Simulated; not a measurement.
Run this with the program, Python API and show what comes out.

The script reads `hgs.extxyz`:
```text
4
Lattice="4.19635629 0.0 0.0 -2.09817814 3.63415115 0.0 0.0 0.0 6.87025325" Properties=species:S:1:pos:R:3 pbc="T T T"
Hg    2.09817816    1.21138370    3.43597373
Hg   -0.00000002    2.42276744    0.00084710
S     2.09817816    1.21138370    6.01062449
S    -0.00000002    2.42276744    2.57549787
```

Script `hgs.py`:
```python
from pathlib import Path

import dft as az
import numpy as np

params = {
    "functional": "lda",
    "filling": "fermi_dirac",
    "tolerance": 1e-07,
    "mesh": (4, 4, 3),
}

xtal = az.Crystal.from_extxyz("hgs.extxyz")

calc = xtal.calculation()
calc = calc.functional(params["functional"])
calc = calc.basis(35 * az.Ry)
calc = calc.occupations(params["filling"]).scf(tolerance=params["tolerance"])
calc = calc.kpoints(*params["mesh"]).phonons("fd", supercell=1, amplitude=0.01)
res = calc.run(threads=1, runs_dir="runs")
folder = Path(res.output_folder) / "results"
ph = res.phonons

for mode, w in enumerate(ph.gamma_omega_inv_cm, start=1):
    print(f"Gamma mode {mode:2d}: {w:8.1f} 1/cm  {w / 33.35641:7.3f} THz")
print(f"{ph.n_members} displaced supercells, sum-rule residual {ph.asr_residual_pre_ev_ang2:.1e} eV/A^2")
optical = np.sort(ph.gamma_omega_inv_cm)
print("imaginary modes at Gamma:", int((optical < -10).sum()), "- highest mode", round(float(optical[-1]), 1), "1/cm")
```

```console
$ python hgs.py
Gamma mode  1:      0.0 1/cm    0.000 THz
Gamma mode  2:      0.0 1/cm    0.000 THz
Gamma mode  3:      0.0 1/cm    0.000 THz
Gamma mode  4:     29.2 1/cm    0.875 THz
Gamma mode  5:     29.2 1/cm    0.875 THz
Gamma mode  6:     86.3 1/cm    2.587 THz
Gamma mode  7:    158.8 1/cm    4.761 THz
Gamma mode  8:    161.2 1/cm    4.834 THz
Gamma mode  9:    161.2 1/cm    4.834 THz
Gamma mode 10:    195.4 1/cm    5.858 THz
Gamma mode 11:    195.4 1/cm    5.858 THz
Gamma mode 12:    268.6 1/cm    8.052 THz
4 displaced supercells, sum-rule residual 8.6e-04 eV/A^2
imaginary modes at Gamma: 0 - highest mode 268.6 1/cm
```

The cell isn't relaxed first, so the values belong to this volume. For a metal this k-point mesh is coarse: on a finer one energies can move by several to tens of meV an atom and pressures by half a GPa or more, differences at one mesh by less. Spin-orbit coupling, which matters for elements this heavy, is left out. No non-analytic term is added, so at the zone centre the longitudinal optical modes of a polar crystal aren't split off. The structure comes from a database of computed cells and needn't be a stable or known phase. The structure is taken as given and the supercell is small; imaginary modes can come from an unrelaxed or unstable start. The whole script took 18 s on 1 thread of Arm Neoverse V2, on a shared host, peak memory 0.42 GiB.

(Lines on the test bed's own set-up are left out of the output.)
